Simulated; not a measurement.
**ScAl: symmetry broken, then relaxed**

All numbers below come from DFT PBEsol, scalar-relativistic, plane waves, PAW. Cutoff 420 eV, Γ-centred 10×10×8 k-points, Gaussian smearing of 0.15 eV. No spin polarisation. Energies are free energies at this smearing, counted from the undisturbed cell; pressure is positive in compression.

The starting cell (relaxed at this level; it needn't be the usual structure):

```
CELL_PARAMETERS angstrom
1.64536 -5.50863 0.00000
1.64536 5.50863 0.00000
0.00000 0.00000 4.33681
ATOMIC_POSITIONS crystal
Sc 0.83726 0.16274 0.25000
Sc 0.16274 0.83726 0.75000
Al 0.56960 0.43040 0.25000
Al 0.43040 0.56960 0.75000
```

The atoms are displaced (Å, in the unstrained cell):

```
atom ux uy uz
 Sc1   0.083   0.115   0.005
 Sc2   0.033  -0.006  -0.112
 Al3   0.000  -0.040   0.072
 Al4  -0.116  -0.070   0.035
```

The atoms are then relaxed in that fixed cell.

Q: Does the relaxation return to the undisturbed structure?

A: Yes (up to a choice of domain or origin): same space group and volume, and an energy 0.0 meV/atom from it. The disturbance itself cost 56.9 meV/atom. The final space group reads Cmcm (tolerance 0.05 Å) and the volume changes by 0.00 %.

Final structure:

```
Sc Al
1.0
     1.64536   -5.50863    0.00000
     1.64536    5.50863    0.00000
     0.00000    0.00000    4.33681
Sc Al
2 2
Direct
  0.83757 0.16241 0.25000
  0.16243 0.83758 0.75001
  0.56950 0.43050 0.25000
  0.43051 0.56950 0.75000
```

The relaxation, step by step (energy from the first step):

| step | ΔE (meV/atom) | largest force component (eV/Å) | pressure (GPa) |
| --- | --- | --- | --- |
| 1 | 0.0 | 1.034 | n/a |
| 2 | -50.7 | 0.313 | n/a |
| 3 | -57.0 | 0.015 | n/a |
| 4 | -57.0 | 0.015 | n/a |
| 5 | -57.0 | 0.001 | n/a |

Frames along the relaxation (Å, eV/Å):

```xyz
4
Lattice="1.645 -5.509 0.000 1.645 5.509 0.000 0.000 0.000 4.337" Properties=species:S:1:pos:R:3:forces:R:3 pbc="T T T" step=1
Sc    1.729   -3.600    1.089   -0.479   -0.883    0.018
Sc    1.679    3.710    3.141   -0.125   -0.263    1.034
Al    1.645   -0.807    1.157    0.077    0.650   -0.974
Al    1.529    0.697    3.288    0.526    0.496   -0.078
4
Lattice="1.645 -5.509 0.000 1.645 5.509 0.000 0.000 0.000 4.337" Properties=species:S:1:pos:R:3:forces:R:3 pbc="T T T" step=2
Sc    1.606   -3.752    1.085    0.246    0.247   -0.096
Sc    1.669    3.716    3.295   -0.122    0.080   -0.314
Al    1.660   -0.752    1.066   -0.023   -0.151    0.227
Al    1.648    0.788    3.228   -0.101   -0.177    0.183
4
Lattice="1.645 -5.509 0.000 1.645 5.509 0.000 0.000 0.000 4.337" Properties=species:S:1:pos:R:3:forces:R:3 pbc="T T T" step=3
Sc    1.644   -3.720    1.084    0.006   -0.001   -0.001
Sc    1.646    3.719    3.253   -0.004    0.003   -0.003
Al    1.646   -0.767    1.084   -0.001    0.013    0.002
Al    1.645    0.767    3.252    0.000   -0.015    0.002
4
Lattice="1.645 -5.509 0.000 1.645 5.509 0.000 0.000 0.000 4.337" Properties=species:S:1:pos:R:3:forces:R:3 pbc="T T T" step=4
Sc    1.644   -3.720    1.084    0.006   -0.001   -0.001
Sc    1.646    3.719    3.253   -0.004    0.003   -0.003
Al    1.646   -0.767    1.084   -0.001    0.013    0.002
Al    1.645    0.767    3.252    0.000   -0.015    0.002
4
Lattice="1.645 -5.509 0.000 1.645 5.509 0.000 0.000 0.000 4.337" Properties=species:S:1:pos:R:3:forces:R:3 pbc="T T T" step=5
Sc    1.645   -3.719    1.084    0.000    0.000    0.000
Sc    1.645    3.719    3.253    0.000    0.000    0.000
Al    1.645   -0.766    1.084    0.000    0.000    0.000
Al    1.645    0.766    3.253    0.000    0.000    0.000
```

Cost: 3 runs of about 6.2 core-minutes in all, on Arm Neoverse V1 (shared hosts).